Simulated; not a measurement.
**Which way does MgCl2 + CaF2 ⇌ MgF2 + CaCl2 run?**

Plane-wave DFT with scalar-relativistic PAW potentials, cutoff 420 eV, Γ-centred meshes chosen by cell and gap, Gaussian smearing with energies taken to zero width. Every cell was relaxed (cell and atoms) in a run of its own, within the symmetry of its start. Functional: PBE.

Total energies hold large constants for each element; a whole number of eV per atom of each element is taken off below, which cancels in a balanced reaction.

```tsv
compound	lowest structure computed	structures tried	V (Å³/atom)	gap on mesh (eV)	E (eV per formula unit, common shift removed)
MgCl2	R-3m	7	26.00	5.64	-6.4123
CaF2	Fm-3m	7	13.95	7.14	-10.8108
MgF2	P4_2/mnm	7	11.38	6.84	-9.5552
CaCl2	Pnnm	4	29.13	5.33	-8.0979
```

Question: Work out the reaction energy at 0 K.

Answer: ΔE = E(MgF2) + E(CaCl2) − E(MgCl2) − E(CaF2) = -0.430 eV, or -41 kJ per mole of reaction (-72 meV/atom). The right side is lower: Mg takes F and Ca takes Cl. Pauling's electronegativities (Ca 1.0, Mg 1.31; Cl 3.16, F 3.98) would pair Ca with F, the most ionic bond; the result goes the other way, so matching of sizes, lattice energies or covalent bonding outweigh it. The smaller cation ends with the smaller anion, the pairing that gives the greater sum of ionic lattice energies, which go as 1/(r₊ + r₋). All four are computed as solids; where they are solids at ordinary conditions entropy changes little. A lower structure that wasn't tried would shift the value, and mixed crystals may lie lower than either side.

An odd mesh misses points on the zone edge, so a gap read on it can be too wide. Each cell of MgCl2 holds layers, and where no dispersion correction was added their binding is poorly described.

Cost: 4 timed runs behind this (PBE cell relaxation; inputs of 3 to 6 atoms) took 1.3 s to 2.9 min of wall time each, on 1 to 4 threads of various Arm Neoverse and Intel Xeon processors (where recorded). Launch command of the longest: `dft run input.yaml --threads 1 --pin off --max-ram 2560MiB --backend cpu --events-out ev --progress --plain --runs-dir out`. Some hosts were shared, and the program was a development build.
